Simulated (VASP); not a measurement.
Set up this calculation in VASP 6.6.1, as an ASE script.

| Item | Value |
| --- | --- |
| Task | single point |
| Functional | LDA |
| Potentials or basis | VASP PAW LDA potentials, release 64 (As_GW, Sc_sv_GW) |
| Cutoff | 550 eV |
| k mesh | 8 × 8 × 8 |
| Occupations | gaussian, width 0.1 eV |
| Spin | no spin polarisation |
| Further INCAR settings | ALGO = Normal; EDIFF = 1.00e-07 |

The structure of ScAs lies in ScAs.cif:

```cif
data_ScAs
_cell_length_a 5.46400000
_cell_length_b 5.46400000
_cell_length_c 5.46400000
_cell_angle_alpha 90.00000000
_cell_angle_beta 90.00000000
_cell_angle_gamma 90.00000000
_space_group_name_H-M_alt 'Fm-3m'
_space_group_name_Hall '-F 4 2 3'
_space_group_IT_number 225
loop_
_space_group_symop_operation_xyz
'x,y,z'
'-x,-y,-z'
'-y,x,z'
'y,-x,-z'
'-x,-y,z'
'x,y,-z'
'y,-x,z'
'-y,x,-z'
'x,-y,-z'
'-x,y,z'
'-y,-x,-z'
'y,x,z'
'-x,y,-z'
'x,-y,z'
'y,x,-z'
'-y,-x,z'
'z,x,y'
'-z,-x,-y'
'z,-y,x'
'-z,y,-x'
'z,-x,-y'
'-z,x,y'
'z,y,-x'
'-z,-y,x'
'-z,x,-y'
'z,-x,y'
'-z,-y,-x'
'z,y,x'
'-z,-x,y'
'z,x,-y'
'-z,y,x'
'z,-y,-x'
'y,z,x'
'-y,-z,-x'
'x,z,-y'
'-x,-z,y'
'-y,z,-x'
'y,-z,x'
'-x,z,y'
'x,-z,-y'
'-y,-z,x'
'y,z,-x'
'-x,-z,-y'
'x,z,y'
'y,-z,-x'
'-y,z,x'
'x,-z,y'
'-x,z,-y'
'x,y+1/2,z+1/2'
'-x,-y+1/2,-z+1/2'
'-y,x+1/2,z+1/2'
'y,-x+1/2,-z+1/2'
'-x,-y+1/2,z+1/2'
'x,y+1/2,-z+1/2'
'y,-x+1/2,z+1/2'
'-y,x+1/2,-z+1/2'
'x,-y+1/2,-z+1/2'
'-x,y+1/2,z+1/2'
'-y,-x+1/2,-z+1/2'
'y,x+1/2,z+1/2'
'-x,y+1/2,-z+1/2'
'x,-y+1/2,z+1/2'
'y,x+1/2,-z+1/2'
'-y,-x+1/2,z+1/2'
'z,x+1/2,y+1/2'
'-z,-x+1/2,-y+1/2'
'z,-y+1/2,x+1/2'
'-z,y+1/2,-x+1/2'
'z,-x+1/2,-y+1/2'
'-z,x+1/2,y+1/2'
'z,y+1/2,-x+1/2'
'-z,-y+1/2,x+1/2'
'-z,x+1/2,-y+1/2'
'z,-x+1/2,y+1/2'
'-z,-y+1/2,-x+1/2'
'z,y+1/2,x+1/2'
'-z,-x+1/2,y+1/2'
'z,x+1/2,-y+1/2'
'-z,y+1/2,x+1/2'
'z,-y+1/2,-x+1/2'
'y,z+1/2,x+1/2'
'-y,-z+1/2,-x+1/2'
'x,z+1/2,-y+1/2'
'-x,-z+1/2,y+1/2'
'-y,z+1/2,-x+1/2'
'y,-z+1/2,x+1/2'
'-x,z+1/2,y+1/2'
'x,-z+1/2,-y+1/2'
'-y,-z+1/2,x+1/2'
'y,z+1/2,-x+1/2'
'-x,-z+1/2,-y+1/2'
'x,z+1/2,y+1/2'
'y,-z+1/2,-x+1/2'
'-y,z+1/2,x+1/2'
'x,-z+1/2,y+1/2'
'-x,z+1/2,-y+1/2'
'x+1/2,y,z+1/2'
'-x+1/2,-y,-z+1/2'
'-y+1/2,x,z+1/2'
'y+1/2,-x,-z+1/2'
'-x+1/2,-y,z+1/2'
'x+1/2,y,-z+1/2'
'y+1/2,-x,z+1/2'
'-y+1/2,x,-z+1/2'
'x+1/2,-y,-z+1/2'
'-x+1/2,y,z+1/2'
'-y+1/2,-x,-z+1/2'
'y+1/2,x,z+1/2'
'-x+1/2,y,-z+1/2'
'x+1/2,-y,z+1/2'
'y+1/2,x,-z+1/2'
'-y+1/2,-x,z+1/2'
'z+1/2,x,y+1/2'
'-z+1/2,-x,-y+1/2'
'z+1/2,-y,x+1/2'
'-z+1/2,y,-x+1/2'
'z+1/2,-x,-y+1/2'
'-z+1/2,x,y+1/2'
'z+1/2,y,-x+1/2'
'-z+1/2,-y,x+1/2'
'-z+1/2,x,-y+1/2'
'z+1/2,-x,y+1/2'
'-z+1/2,-y,-x+1/2'
'z+1/2,y,x+1/2'
'-z+1/2,-x,y+1/2'
'z+1/2,x,-y+1/2'
'-z+1/2,y,x+1/2'
'z+1/2,-y,-x+1/2'
'y+1/2,z,x+1/2'
'-y+1/2,-z,-x+1/2'
'x+1/2,z,-y+1/2'
'-x+1/2,-z,y+1/2'
'-y+1/2,z,-x+1/2'
'y+1/2,-z,x+1/2'
'-x+1/2,z,y+1/2'
'x+1/2,-z,-y+1/2'
'-y+1/2,-z,x+1/2'
'y+1/2,z,-x+1/2'
'-x+1/2,-z,-y+1/2'
'x+1/2,z,y+1/2'
'y+1/2,-z,-x+1/2'
'-y+1/2,z,x+1/2'
'x+1/2,-z,y+1/2'
'-x+1/2,z,-y+1/2'
'x+1/2,y+1/2,z'
'-x+1/2,-y+1/2,-z'
'-y+1/2,x+1/2,z'
'y+1/2,-x+1/2,-z'
'-x+1/2,-y+1/2,z'
'x+1/2,y+1/2,-z'
'y+1/2,-x+1/2,z'
'-y+1/2,x+1/2,-z'
'x+1/2,-y+1/2,-z'
'-x+1/2,y+1/2,z'
'-y+1/2,-x+1/2,-z'
'y+1/2,x+1/2,z'
'-x+1/2,y+1/2,-z'
'x+1/2,-y+1/2,z'
'y+1/2,x+1/2,-z'
'-y+1/2,-x+1/2,z'
'z+1/2,x+1/2,y'
'-z+1/2,-x+1/2,-y'
'z+1/2,-y+1/2,x'
'-z+1/2,y+1/2,-x'
'z+1/2,-x+1/2,-y'
'-z+1/2,x+1/2,y'
'z+1/2,y+1/2,-x'
'-z+1/2,-y+1/2,x'
'-z+1/2,x+1/2,-y'
'z+1/2,-x+1/2,y'
'-z+1/2,-y+1/2,-x'
'z+1/2,y+1/2,x'
'-z+1/2,-x+1/2,y'
'z+1/2,x+1/2,-y'
'-z+1/2,y+1/2,x'
'z+1/2,-y+1/2,-x'
'y+1/2,z+1/2,x'
'-y+1/2,-z+1/2,-x'
'x+1/2,z+1/2,-y'
'-x+1/2,-z+1/2,y'
'-y+1/2,z+1/2,-x'
'y+1/2,-z+1/2,x'
'-x+1/2,z+1/2,y'
'x+1/2,-z+1/2,-y'
'-y+1/2,-z+1/2,x'
'y+1/2,z+1/2,-x'
'-x+1/2,-z+1/2,-y'
'x+1/2,z+1/2,y'
'y+1/2,-z+1/2,-x'
'-y+1/2,z+1/2,x'
'x+1/2,-z+1/2,y'
'-x+1/2,z+1/2,-y'
loop_
_atom_site_label
_atom_site_type_symbol
_atom_site_symmetry_multiplicity
_atom_site_Wyckoff_symbol
_atom_site_fract_x
_atom_site_fract_y
_atom_site_fract_z
_atom_site_occupancy
As1 As 4 b 0.5000000000 0.0000000000 0.0000000000 1
Sc1 Sc 4 a 0.0000000000 0.0000000000 0.0000000000 1
```

One way to write it, as run:

run.py

```python
from ase.calculators.vasp import Vasp
from ase.dft.bandgap import bandgap
from ase.io import read

atoms = read('ScAs.cif', primitive_cell=True, subtrans_included=False)
calc = Vasp(
    directory='calc',
    xc='lda',
    pp='LDA',
    setups='gw',
    prec='Accurate',
    encut=550,
    ediff=1e-07,
    ismear=0,
    sigma=0.1,
    lreal=False,
    lasph=True,
    nelm=80,
    algo='Normal',
    isif=2,
    lwave=False,
    lcharg=True,
    lelf=True,
    lvhar=True,
    kpts=[8, 8, 8],
    gamma=True,
)
atoms.calc = calc

print('energy (eV):', atoms.get_potential_energy())
print('free energy (eV):', atoms.get_potential_energy(force_consistent=True))
print('forces (eV/A):')
print(atoms.get_forces())
print('stress (eV/A^3, Voigt):', atoms.get_stress())
print('Fermi level (eV):', calc.get_fermi_level())
gap, top, bottom = bandgap(calc)
print('band gap (eV):', gap, 'from (spin, k, band)', top, 'to', bottom)
```

Potentials or basis: VASP PAW LDA potentials, release 64 (As_GW, Sc_sv_GW).

The run is started by

```sh
$ python run.py
```

Results of the run:

- Pressure: -5.5 GPa
- Band gap on the k mesh: none (metal or under the smearing width)

It took 25 s on 1 thread of Intel(R) Xeon(R) Platinum 8488C (Sapphire Rapids), with other jobs on the host, peak memory 0.17 GiB.
